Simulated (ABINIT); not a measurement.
ZrSeS:

```xyz
3
Lattice="3.7500 0.0000 0.0000 -1.8750 3.2476 0.0000 0.0000 0.0000 6.2348" Properties=species:S:1:pos:R:3 pbc="T T T"
Zr    0.0000    0.0000    0.0780
Se    1.8750    1.0825    4.6972
S     0.0000    2.1651    1.4596
```

The cell comes from a database or a generator and needn't be the stable form of this composition.

Base run:

| Property | Result |
| --- | --- |
| Program | ABINIT 10.8.3 (patched build) |
| Functional | PBEsol |
| Potentials or basis | PseudoDojo NC SR PBEsol v0.4.1 standard |
| Cutoff | 1170 eV |
| k mesh | 6 × 6 × 4 |
| Occupations | fermi-dirac, width 0.05 eV |
| Spin | no spin polarisation |

Its results: band gap on the k mesh 0.61 eV, indirect (least direct gap 1.21 eV); pressure -2.3 GPa; largest force 0.177 eV/Å.

Task: The run is repeated on the same cell with these changes: functional from PBEsol to LDA; potentials or basis from PseudoDojo NC SR PBEsol v0.4.1 standard to PseudoDojo NC SR LDA v0.4.1 standard; cutoff from 1170 eV to 1088 eV. What comes out?

Result: Band gap on the k mesh 0.57 eV, indirect (least direct gap 1.16 eV); pressure -4.4 GPa; largest force 0.331 eV/Å.

Caveats: this functional lacks dispersion, which binds the layers, so the pressure and a relaxed spacing across them are unreliable (some runs).

A k mesh can miss the band edges.

Not every run made on this cell is shown here.

Wall-clock times with 3 atoms in the input: LDA single point, 45 s on 4 MPI ranks of Arm Neoverse V1; PBEsol single point, 2.6 min on one thread of Arm Neoverse V2. Launch command of the longer: `abinit run.abi > log 2>&1`. The times give a sense of scale, and aren't a controlled comparison. The hosts were shared, so the times are rough.
